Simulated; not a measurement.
Runs of the program on TlNi2S2. The structure is tetragonal, space group I4/mmm (No. 139). Conventional cell: a = 3.792 Å, b = 3.792 Å, c = 12.770 Å, α = 90.00°, β = 90.00°, γ = 90.00°. Tl (site symmetry 4/mmm) has 8 S at 3.22 Å as nearest neighbours. Ni (site symmetry -4m2) has 4 S at 2.36 Å and 4 Ni at 2.68 Å as nearest neighbours. Around S (site symmetry 4mm) lie 4 Ni at 2.36 Å.

```tsv
task	level	spin	cell	k mesh	smearing	points for each segment of the path	gap on the mesh (eV)	pressure (GPa)	moment (μB)	largest force (eV/Å)
band structure	PBE	collinear, ferromagnetic start	as given	10 × 10 × 10	fermi-dirac 0.05 eV	14	none	-3.7	1.67	1.53
band structure	PBE	non-collinear, ferromagnetic start, SOC	as given	7 × 7 × 7	fermi-dirac 0.05 eV	14	none	-4.5	0.79	1.68
band structure	LDA	collinear, ferromagnetic start	as given	10 × 10 × 10	fermi-dirac 0.05 eV	14	none	-12.2	0.00	(a)
single point	PBE	collinear, ferromagnetic start	as given	10 × 10 × 10	gaussian 0.011 eV	-	none	(b)	1.56	1.59
relaxation of cell and atoms	PBE	collinear, ferromagnetic start	relaxed	10 × 10 × 10	fermi-dirac 0.05 eV	-	-	0.0	0.00	-
```

Alike in all rows: potentials or basis built-in PAW; cutoff (eV) 420.

Task: Estimate the missing entries.

Result: (a) 2.18; (b) -3.9.

Caveats: forces of over 1 eV/Å show positions far from the minimum, so gaps and moduli don't describe the material at rest (some runs); spin-orbit coupling is left out, which moves the levels of the heavy elements (some runs); the starting moments weren't kept (some runs); the thresholds are loose for stress (some runs); the PAW data sets come from PBE, with cores solved anew for the run's functional, which leaves a small shift of forces and pressure (some runs); the plane-wave basis is chosen anew once the cell has moved, so the energies of steps on either side of that aren't comparable (some runs).

A k mesh can miss the band edges, and rows without SOC leave out spin-orbit coupling on Tl.

A gap of «none» marks a metal or a gap under the smearing width.

Wall times with 5 atoms in the input: PBE single point, 22 s; PBE band structure, 38 s; LDA band structure, 46 s; PBE band structure with spin-orbit coupling, 2.4 min; PBE cell relaxation, 2.9 min. They ran on 2 threads of Intel Xeon Platinum 8488C (Sapphire Rapids). Launch command: `dft run input.yaml --threads 2 --pin off --max-ram 5632MiB --backend cpu --events-out ev --progress --plain --runs-dir out`. This isn't a like-for-like benchmark. The hosts were shared, and the program was a development build.
